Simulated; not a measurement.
# GeSe2: convergence and cost

The task here is to estimate one member of a computed series from the others.

Program: an electronic-structure code. Level of theory: DFT PBE, scalar-relativistic, plane waves, PAW for the base; runs at other levels say so in their headings and inputs. These are calculated values, not measurements.

## The starting structure

It takes space group I-42d (No. 122, tetragonal). The conventional cell has a = 5.937 Å, b = 5.937 Å, c = 9.571 Å, α = 90.00°, β = 90.00°, γ = 90.00°. Around Ge (site symmetry -4) lie 4 Se at 2.37 Å. Se (site symmetry 2) has 2 Ge at 2.37 Å as nearest neighbours.

Structure file:

```
Ge Se
1.0
    -2.96832    2.96832    4.78565
     2.96832   -2.96832    4.78565
     2.96832    2.96832   -4.78565
Ge Se
2 4
Direct
  0.75000 0.25000 0.50000
  0.00000 0.00000 0.00000
  0.63704 0.62500 0.51204
  0.37500 0.88704 0.01204
  0.87500 0.36296 0.98796
  0.11296 0.12500 0.48796
```

Source of the structure: the Materials Project (structure only). It is taken as it stands there.

The first run:

input.yaml reads:

```yaml
crystal:
  lattice:
    - [-2.9683150457, 2.9683150457, 4.7856540259]
    - [2.9683150457, -2.9683150457, 4.7856540259]
    - [2.9683150457, 2.9683150457, -4.7856540259]
  atoms:
    - { symbol: Ge, position: [0.75, 0.25, 0.5] }
    - { symbol: Ge, position: [0.0, 0.0, 0.0] }
    - { symbol: Se, position: [0.63704322, 0.625, 0.51204322] }
    - { symbol: Se, position: [0.375, 0.88704322, 0.01204322] }
    - { symbol: Se, position: [0.875, 0.36295678, 0.98795678] }
    - { symbol: Se, position: [0.11295678, 0.125, 0.48795678] }
basis:
  ecutwfc: 420
kpoints:
  mp_grid: { grid: [4, 4, 4] }
hamiltonian:
  xc: pbe
scf:
  occupations: { method: gaussian, width: 0.1 }
output:
  forces: true
  stress: true
  eigenvalues: true
```

Command:

```sh
$ dft run input.yaml --threads 1 --pin off --max-ram 2560MiB --backend cpu --events-out ev --progress --plain --runs-dir out
```

Steps of the session up to this table: Probe: one point at the start; The base run; Relaxation, functional: LDA; Relaxing with functional PBEsol; Relaxing with functional PBE; Relaxing with functional r2SCAN.

One table of the session follows, with a row left open; its other results are not shown here.

It belongs to the step «The sweep of the functional of a full relaxation side by side». 

```
functional  a (Å)  c (Å)  volume (Å³/atom)  gap on the mesh (eV)
       LDA      ?      ?                 ?                     ?
    PBEsol  5.798  9.598             26.89                  1.35
       PBE  6.042  9.703             29.52                  1.63
    r2SCAN  5.944  9.572             28.18                  2.00
```

Q: Estimate the row for LDA from the others.

The run gave: a (Å): 5.533; c (Å): 9.854; volume (Å³/atom): 25.14; gap on the mesh (eV): 1.03. In the column «a (Å)» it is the lowest.

Wall time of the runs with 6 atoms in the input, where recorded: PBE single point (2 runs), 11 to 35 s each; PBE cell relaxation, 2 min; r2SCAN cell relaxation, 2.5 min; PBEsol cell relaxation, 2.6 min; LDA cell relaxation, 3.5 min. They ran on one thread of Intel Xeon Platinum 8259CL (Skylake/Cascade Lake). Each time covers all that its run computed. The hosts were shared with other jobs. The program was a development build.
